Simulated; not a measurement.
All-electron card of Li3Sb

```
Li Sb
1.0
     0.00000    3.27950    3.27950
     3.27950    0.00000    3.27950
     3.27950    3.27950    0.00000
Li Sb
3 1
Direct
  0.50000 0.50000 0.50000
  0.25000 0.25000 0.25000
  0.75000 0.75000 0.75000
  0.00000 0.00000 0.00000
```

Atoms are numbered in the order listed.

The cell is COD entry 1011380, as deposited and not checked against the literature; nothing was relaxed. It is an old determination, and later ones may differ.

No spin–orbit coupling, which matters for the heavy atoms here.

Levels of theory: DFT, PBE, all-electron LAPW, scalar-relativistic; DFT, PBE, PAW with the program's default frozen-core files, scalar-relativistic.

For LAPW: a Γ-centred 11×11×11 k mesh, Fermi–Dirac smearing of 0.08 eV, basis error target 0.5 meV/atom, no spin polarisation. PAW takes a cutoff of 420 eV at this cell. The runs share mesh, smearing and spin set-up. Values come from LAPW unless marked.

* Pressure at this cell: -1.3 kbar
* Band gap: 0.71 eV, indirect from the line K (0.375, 0.375, 0.75)–Γ to X (0.5, 0, 0.5)
* Smallest direct gap on the path: 2.27 eV
* Löwdin charges (with 0.26 e of the cell spilling out of the atomic basis, so their sizes and signs hang on that basis): Li1 0.56, Li2 0.55, Sb4 -1.41 e
* Bader charges (from the PAW run): Li1 +0.85, Li2 +0.83, Sb4 -2.51 e
* Volume per atom: 17.64 Å³

Of two timed runs behind this (inputs of 4 atoms), the shorter took 22 s of wall time and the longer 26 s, on one thread of Arm Neoverse V2. Launch command: `dft run input.yaml --threads 1 --pin off --max-ram 3072MiB --backend cpu --events-out ev --progress --plain --runs-dir out`. The hosts were shared, and the program was a development build.
